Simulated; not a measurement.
NiBi:

```
Bi Ni
1.0
     4.11794    0.00000    0.00000
    -2.05897    3.56624    0.00000
     0.00000    0.00000    5.24381
Bi Ni
2 2
Direct
  0.66667 0.33333 0.75000
  0.33333 0.66667 0.25000
  0.00000 0.00000 0.00000
  0.00000 0.00000 0.50000
```

The cell comes from a database or a generator and needn't be the stable form of this composition.

- Program: an electronic-structure code
- Task: relaxation of cell and atoms
- Functional: PBEsol
- Potentials or basis: built-in PAW
- Cutoff: 420 eV (not typed: the program's choice for these potentials)
- k mesh: 8 × 8 × 5
- Occupations: fermi-dirac, width 0.05 eV
- Spin: collinear spin, ferromagnetic start
- Starting moments: [0.0, 0.0, 1.0, 1.0] μB

At the start: volume 19.25 Å³/atom.

Problem. Where does the relaxation end?

Solution. It ends after 6 steps and the volume is 18.85 Å³/atom (-2.1 %); space group P6_3/mmc (No. 194, to 0.05 Å); moment 0.00 μB per cell.

Step by step:
| step | energy change (eV) | largest force (eV/Å) | volume (Å³) |
| --- | --- | --- | --- |
| 1 | 0.0000 | 0.0000 | 77.01 |
| 2 | -0.0096 | 0.0000 | 74.53 |
| 3 | -0.0131 | 0.0000 | 75.41 |
| 4 | -0.0133 | 0.0000 | 75.40 |
| 5 | -0.0133 | 0.0000 | 75.40 |
| 6 | -0.0128 | 0.0000 | 75.40 |

Final structure:
```yaml
crystal:
  lattice:
    - [4.10621, 0.00000, 0.00000]
    - [-2.05311, 3.55608, 0.00000]
    - [0.00000, 0.00000, 5.16365]
  atoms:
    - { symbol: Bi, position: [0.66667, 0.33333, 0.75000] }
    - { symbol: Bi, position: [0.33333, 0.66667, 0.25000] }
    - { symbol: Ni, position: [0.00000, 0.00000, 0.00000] }
    - { symbol: Ni, position: [0.00000, 0.00000, 0.50000] }
```

Caveat: the plane-wave basis is chosen anew once the cell has moved, so the energies of steps on either side of that aren't comparable; the PAW data sets come from PBE, with cores solved anew for the run's functional, which leaves a small shift of forces and pressure; the starting moments weren't kept.

Run time: the PBEsol cell relaxation behind this (4 atoms in its input) needed 48 s of wall time on 2 threads of Arm Neoverse V1, with a peak memory of 0.47 GiB. Command: `dft run input.yaml --threads 2 --pin off --max-ram 5632MiB --backend cpu --events-out ev --progress --plain --runs-dir out`. The host was shared with other jobs. The program was a development build.
